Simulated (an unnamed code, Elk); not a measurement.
Density of states of MnS

```
Mn S
1.0
     0.00000    2.80000    2.80000
     2.80000    0.00000    2.80000
     2.80000    2.80000    0.00000
Mn S
1 1
Cartesian
  0.0000 0.0000 0.0000
  4.2000 4.2000 4.2000
```

Conventional cell: a = 5.600 Å, b = 5.600 Å, c = 5.600 Å, α = 90.00°, β = 90.00°, γ = 90.00°. Mn (atom 1) has 4 S at 2.42 Å as nearest neighbours. Around S (atom 2) lie 4 Mn at 2.42 Å.

The cell is COD entry 9008854, as deposited and not checked against the literature; nothing was relaxed.

Runs of this kind can end on a higher state of the open shell or of the magnetic order, so this needn't be the ground state of the method.

All numbers below come from Elk 11.2.3 with local patches, DFT, PBE, all-electron APW+lo, Dirac cores, scalar-relativistic bands.

Settings: a Γ-centred 9×9×9 k mesh, Fermi–Dirac smearing of 0.0272 eV, R·Kmax = 8 on the mean sphere radius, lmax = 10, spin-polarised from start moments Mn1 up, ending with a cell moment of 4.91 μB; local orbitals for empty d or f shells were added to the species files; the unnamed code's LAPW agrees with Elk's plain run of this crystal in finding no gap and within 0.2 μB a magnetic atom in the moment (where the two part, Elk's levels and gaps are left out).

States per eV and cell, averaged over 0.6 eV, from -6.1 to 5.9 eV, with energies (bin centres) from the Fermi level; empty bins are left out. The partial columns, the largest 4 alone, are parts inside the muffin-tin spheres by angular momentum, or the part between the spheres (interstitial), summed over atoms of an element and both spins.

| E (eV) | spin-up | spin-down | Mn d | interstitial | S p | Mn s |
| --- | --- | --- | --- | --- | --- | --- |
| -5.9 | 0.47 | 0.00 | 0.07 | 0.22 | 0.14 | 0.03 |
| -5.3 | 1.35 | 0.07 | 0.25 | 0.65 | 0.41 | 0.08 |
| -4.8 | 2.58 | 1.24 | 1.12 | 1.39 | 1.13 | 0.11 |
| -4.2 | 0.79 | 0.70 | 0.38 | 0.55 | 0.49 | 0.03 |
| -3.6 | 1.10 | 1.88 | 1.16 | 0.90 | 0.84 | 0.02 |
| -3.0 | 2.85 | 1.29 | 2.62 | 0.83 | 0.61 | 0.01 |
| -2.4 | 1.14 | 0.00 | 0.83 | 0.19 | 0.08 | 0.02 |
| -1.9 | 1.20 | 0.00 | 0.70 | 0.26 | 0.18 | 0.01 |
| -1.3 | 1.25 | 0.00 | 0.62 | 0.29 | 0.28 | 0.01 |
| -0.7 | 0.82 | 0.00 | 0.36 | 0.19 | 0.23 | 0.00 |
| -0.1 | 0.27 | 0.38 | 0.37 | 0.18 | 0.09 | 0.00 |
| 0.5 | 0.02 | 1.85 | 1.39 | 0.41 | 0.02 | 0.01 |
| 1.0 | 0.00 | 2.56 | 2.05 | 0.42 | 0.03 | 0.02 |
| 1.6 | 0.02 | 1.95 | 1.56 | 0.27 | 0.08 | 0.01 |
| 2.2 | 0.05 | 1.56 | 1.17 | 0.25 | 0.13 | 0.01 |
| 2.8 | 0.17 | 0.34 | 0.25 | 0.14 | 0.06 | 0.02 |
| 3.3 | 0.55 | 0.08 | 0.05 | 0.38 | 0.06 | 0.04 |
| 3.9 | 0.65 | 0.17 | 0.06 | 0.50 | 0.07 | 0.06 |
| 4.5 | 0.42 | 0.44 | 0.08 | 0.51 | 0.07 | 0.07 |
| 5.1 | 0.92 | 0.63 | 0.16 | 0.88 | 0.16 | 0.14 |
| 5.7 | 0.68 | 0.42 | 0.11 | 0.63 | 0.12 | 0.07 |

(1) Which of the resolved shells contributes most within 0.3 eV of the Fermi level?

(2) Where is the centre of the filled Mn d states between -15 eV and the top of the filled states?

Answers

(1) Mn d, with 63 % of all states there; S p follows with 6 %.

(2) -3.09 eV from the Fermi level.

Wall time of the runs with 2 atoms in the input: unnamed code, 38 s on one thread (processor not recorded). Time covers all that its run computed. Some hosts were shared, so the times are rough. The unnamed code was a development build.
